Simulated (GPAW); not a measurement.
Crystal: GeS2.

```xyz
6
Lattice="3.4873 0.0000 0.0000 0.0000 3.4873 0.0000 0.0000 0.0000 11.3804" Properties=species:S:1:pos:R:3 pbc="T T T"
Ge    1.7437    1.7437    0.0000
Ge    0.0000    0.0000    5.6902
S     1.7437    0.0000    1.4050
S     1.7437    0.0000    7.0952
S     0.0000    1.7437    4.2852
S     0.0000    1.7437    9.9754
```

Measurements of this composition are mostly on another form, of space group No. 14.

Base run:

* Program: GPAW 26.7.0
* Functional: PBE
* Potentials or basis: GPAW PAW data sets (gpaw-data 1.2.1)
* Cutoff: 600 eV
* Basis: pw
* k mesh: 6 × 6 × 2
* Occupations: fermi-dirac, width 0.05 eV
* Spin: no spin polarisation

Its results: band gap on the k mesh 1.14 eV, indirect (least direct gap 1.39 eV); pressure 2.8 GPa; largest force 0.377 eV/Å.

Problem. The run is repeated on the same cell with these changes: functional from PBE to PBEsol; potentials or basis from GPAW PAW data sets (gpaw-data 1.2.1) to PAW data sets generated in the run's folder for this functional. What comes out?

Solution. Band gap on the k mesh 1.04 eV, indirect (least direct gap 1.29 eV); pressure 0.2 GPa; largest force 0.227 eV/Å.

Caveats: this functional lacks dispersion, which binds the layers, so the pressure and a relaxed spacing across them are unreliable.

Wall-clock times with 6 atoms in the input: PBE band structure, 2.8 min; PBEsol band structure, 2.9 min. They ran on one thread of Intel Xeon Platinum 8375C (Ice Lake). This isn't a like-for-like benchmark. The hosts were shared with other jobs.
